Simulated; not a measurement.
## LaP: from pressures at one cell to lattice constants

```yaml
crystal:
  lattice:
    - [0.00000, 3.01250, 3.01250]
    - [3.01250, 0.00000, 3.01250]
    - [3.01250, 3.01250, 0.00000]
  atoms:
    - { symbol: La, position: [0.00000, 0.00000, 0.00000] }
    - { symbol: P, position: [0.50000, 0.50000, 0.50000] }
```

Conventional cell: a = 6.025 Å, b = 6.025 Å, c = 6.025 Å, α = 90.00°, β = 90.00°, γ = 90.00°. La (atom 1) is surrounded by 6 P at 3.01 Å. Around P (atom 2) lie 6 La at 3.01 Å.

The cell is COD entry 1538844, as deposited and not checked against the literature; nothing was relaxed.

No spin–orbit coupling, which matters for the heavy atoms here.

All-electron LAPW, scalar-relativistic.

The runs use a Γ-centred 10×10×10 k mesh, Fermi–Dirac smearing of 0.05 eV, basis error target 0.5 meV/atom, no spin polarisation.

With PBE, a Birch–Murnaghan fit over five volumes gives V0 = 27.73 Å³/atom, B0 = 72.0 GPa and B0′ = 3.92. At the listed cell (27.34 Å³/atom) the functionals give these pressures:

```csv
functional,P (GPa)
PBE,1.04
LDA,-3.21
PBEsol,-1.70
r²SCAN,1.84
```

Taking the stiffness at this cell, B = B0 + B0′P = 76.1 GPa, to hold for all functionals, estimate each one's zero-pressure volume for this shape.

Murnaghan's form from the cell, V0 = V (1 − B0′P/B)^(−1/B0′), gives LDA 26.29, PBEsol 26.76, r²SCAN 28.04 Å³/atom, against 27.73 for PBE; in length, LDA -1.8 %, PBEsol -1.2 %, r²SCAN +0.4 % from PBE. Each functional's own stiffness differs, by 20 to 30 % at times, and the shifts of volume are uncertain by as much.

A second PBEsol run at V/V(cell) = 1.04 gives -4.26 GPa. Use both PBEsol points to improve its estimate.

The mean modulus over that step is −ΔP/Δln V = 65 GPa. A Murnaghan curve with the same B0′ through both points has B0 = 77 GPa and V0 = 26.71 Å³/atom, which replaces the first estimate of 26.76.

Time and hardware: 9 timed runs behind this (inputs of 2 atoms) took 7.5 to 14 s of wall time each (median 9.7 s), on one thread (processor not recorded). The program was a development build.
